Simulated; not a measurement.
GaSb: the effect of functional

Crystal: GaSb.

```
Sb Ga
1.0
    -2.69723    2.69723    1.55823
     2.69723   -2.69723    1.55823
     2.69723    2.69723   -1.55823
Sb Ga
1 1
Direct
  0.00000 0.00000 0.00000
  0.75000 0.25000 0.50000
```

Measurements of this composition are mostly on another form, of space group No. 216.

The cell isn't the ideal one: volume scaled by 0.94.

Alike in all runs:

| Quantity | Value |
| --- | --- |
| Program | unnamed code |
| Task | single point |
| Potentials or basis | all-electron LAPW, scalar-relativistic |
| Basis error allowed | 0.001 eV/atom |
| k mesh | 10 × 10 × 10 |
| Occupations | fermi-dirac, width 0.05 eV |
| Spin | no spin polarisation |

**Question.** One run gave: pressure -1.1 GPa. Which functional did it use?
A. PBEsol
B. LDA
C. r2SCAN

**Answer.** B.

```csv
functional,cutoff,pressure (GPa)
LDA,241 eV (chosen from the basis error),-1.1
PBEsol,240 eV (chosen from the basis error),0.6
r2SCAN,240 eV (chosen from the basis error),2.2
```

Runs at the PBE level aren't shown here.

Wall time of the runs with 2 atoms in the input: PBEsol single point, 47 s; LDA single point, 52 s; r2SCAN single point, 58 s. They ran on one thread of Arm Neoverse V1. The times give a sense of scale, and aren't a controlled comparison. The hosts were shared, so the times are rough. The program was a development build.
